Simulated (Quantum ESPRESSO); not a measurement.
TiSi:

```
CELL_PARAMETERS angstrom
3.79895 0.00000 0.00000
0.00000 1.80670 2.13948
0.00000 -1.80670 2.13948
ATOMIC_POSITIONS crystal
Ti 0.00000 0.04484 0.04484
Si 0.50000 0.55666 0.55666
```

The cell comes from a database or a generator and needn't be the stable form of this composition.

Base run:

```yaml
Program: Quantum ESPRESSO 7.5
Functional: PBEsol
Potentials_or_basis: GBRV 1.5 PBEsol
Cutoff: 612 eV
Density_cutoff: 4898 eV
k_mesh: 7 × 10 × 10
Occupations: fermi-dirac, width 0.05 eV
Spin: no spin polarisation
```

Its results: band gap on the k mesh none (metal or under the smearing width); pressure -4.5 GPa; largest force 0.042 eV/Å.

Task: The run is repeated on the same cell with these changes: functional from PBEsol to r2SCAN; potentials or basis from GBRV 1.5 PBEsol to SG15 PBE 1.2; cutoff from 612 eV to 952 eV; density cutoff from 4898 eV to 3810 eV. What comes out?

Result: Band gap on the k mesh none (metal or under the smearing width); pressure -1.4 GPa; largest force 0.044 eV/Å.

Caveats: the potentials were made for another functional, which shifts forces and pressure (some runs).

Wall-clock times with 2 atoms in the input: PBEsol single point, 17 s; r2SCAN band structure, 3.5 min. They ran on 2 MPI ranks of Arm Neoverse V2. The times give a sense of scale, and aren't a controlled comparison. The hosts were shared with other jobs.
